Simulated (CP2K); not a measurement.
**TiPd under changes of volume**

One of the cells (15.313 Å³/atom); the others are scaled copies at fixed shape and fractional positions:

```
Pd Ti
1.0
     2.81471    0.00000    0.00000
     0.00000    2.81471    0.00000
     0.00000    0.00000    3.86576
Pd Ti
1 1
Cartesian
  1.4074 1.4074 1.9329
  0.0000 0.0000 0.0000
```

The cell comes from a database or a generator and needn't be the stable form of this composition.

| Property | Result |
| --- | --- |
| Program | CP2K 2026.2 |
| Functional | PBEsol |
| Potentials or basis | POTENTIAL_UZH Pd GTH-PBE-q18, Ti GTH-PBE-q12; TZVP-MOLOPT-PBE-GTH basis |
| Density cutoff | 6803 eV |
| k mesh | 9 × 9 × 7 |
| Occupations | fermi-dirac, width 0.05 eV |
| Spin | no spin polarisation |

| volume (Å³/atom) | energy over the lowest point (meV/atom) | pressure (GPa) |
| --- | --- | --- |
| 14.395 | 15.59 | 8.4 |
| 14.701 | ? | ? |
| 15.007 | 0.00 | 0.2 |
| 15.313 | 3.04 | -3.2 |
| 15.620 | 12.28 | -6.3 |
| 15.926 | 27.06 | -9.0 |
| 16.232 | 46.76 | -11.4 |

**Question.** What does the run at 14.701 Å³/atom give?

**Answer.** Energy over the lowest point 3.91 meV/atom; pressure 4.1 GPa.

Worked out: A Birch-Murnaghan fit of order 3 (a polynomial in V^(-2/3)) to the other rows has its minimum at 15.02 Å³/atom with B0 = V·E''(V) = 177 GPa and B' = 4.6 at fixed shape and positions, which overstates the stiffness. It gives 3.91 meV/atom at 14.701 Å³/atom, against the run's 3.91, and -dE/dV = 4.0 GPa, against 4.1.

Energies are extrapolated to zero smearing.

Caveats: the potentials were made for another functional, which shifts forces and pressure; the basis of atomic orbitals isn't converged, which shifts pressures, moduli and gaps.

Run times: 7 timed runs behind this (PBEsol single point; inputs of 2 atoms) took 85 s to 2.2 min of wall time each (median 1.9 min), on one thread of Arm Neoverse V2. Launch command: `OMP_NUM_THREADS=1 cp2k.psmp -i tipd_eos.inp -o tipd_eos.out`. The hosts were shared with other jobs, which can slow a run.
